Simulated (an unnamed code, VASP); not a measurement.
## One calculation of Mg3Sb, two programs

Contents of INCAR:

```
SYSTEM = Mg3Sb
PREC = Accurate
ENCUT = 600
EDIFF = 1E-7
ISMEAR = -1
SIGMA = 0.05
LREAL = .FALSE.
LASPH = .TRUE.
NELM = 80
ALGO = Fast
ISIF = 3
LWAVE = .FALSE.
LCHARG = .FALSE.
GGA = PE
IBRION = 2
NSW = 40
EDIFFG = -0.01
```

KPOINTS

```
regular mesh
0
G
  5 5 5
  0 0 0
```

The input POSCAR:

```
Mg3Sb
1.0
    0.0000000000      3.6508170000      3.6508170000
    3.6508170000      0.0000000000      3.6508170000
    3.6508170000      3.6508170000      0.0000000000
Sb Mg
1 3
Direct
    0.5000000000      0.5000000000      0.5000000000
    0.7500000000      0.7500000000      0.7500000000
    0.2500000000      0.2500000000      0.2500000000
    0.0000000000      0.0000000000      0.0000000000
```

The input input.yaml:

```yaml
crystal:
  lattice:
    - [0.0, 3.650817, 3.650817]
    - [3.650817, 0.0, 3.650817]
    - [3.650817, 3.650817, 0.0]
  atoms:
    - { symbol: Sb, position: [0.5, 0.5, 0.5] }
    - { symbol: Mg, position: [0.75, 0.75, 0.75] }
    - { symbol: Mg, position: [0.25, 0.25, 0.25] }
    - { symbol: Mg, position: [0.0, 0.0, 0.0] }
hamiltonian:
  xc: pbe
  pseudopotentials: { kind: paw }
kpoints:
  mp_grid: { grid: [5, 5, 5] }
scf:
  occupations: { method: fermi_dirac, width: 0.05 }
output:
  forces: true
  stress: true
  eigenvalues: true
relax:
  f_tol: 0.01
  max_steps: 40
  cell: { stress_tol: 0.05 }
```

The cell comes from a database or a generator and needn't be the stable form of this composition.

Alike in both runs: task relaxation of cell and atoms; functional PBE; k mesh 5 × 5 × 5; occupations fermi-dirac, width 0.05 eV; no spin polarisation.

|  | VASP | unnamed code |
| --- | --- | --- |
| version | VASP 6.6.1 | unnamed code |
| potentials or method | VASP PAW PBE potentials, release 64 (Sb, Mg) | unnamed-code PAW |
| plane-wave cutoff (eV) | 600 | 420 |
| valence electrons in the cell | 11 | 45 |

VASP gave:

* gap on the k mesh at the Fermi level, each at its own relaxed structure (eV): none
* relaxed volume (Å³/atom): 24.03
* relaxed cell length with the largest relative difference (Å): 5.142

What did the unnamed code give for the same quantities?

gap on the k mesh at the Fermi level, each at its own relaxed structure (eV): none; relaxed volume (Å³/atom): 24.06; relaxed cell length with the largest relative difference (Å): 5.144.

A gap of «none» marks a metal or a gap that the smearing closes. The two sets of potentials don't hold the same shells in valence.

Caveats: the plane-wave basis is chosen anew once the cell has moved, so the energies of steps on either side of that aren't comparable (unnamed code). The runs have no spin-orbit coupling, so splittings on Sb are missing.

How long it took:

|  | VASP | unnamed code |
| --- | --- | --- |
| wall time | not given | 2.9 s |
| run on | 1 core | 2 threads |
| processor | Intel Xeon 6975P-C (Granite Rapids) | Arm Neoverse V2 |
| launch command | `mpirun -np 1 vasp_std > vasp.out` | `dft run input.yaml --threads 2 --pin off --max-ram 5632MiB --backend cpu --events-out ev --progress --plain --runs-dir out` |

Each run was timed once on a host shared with other jobs, which can slow it. The unnamed code's time covers its whole relaxation, of 4 steps. The unnamed code was a development build.
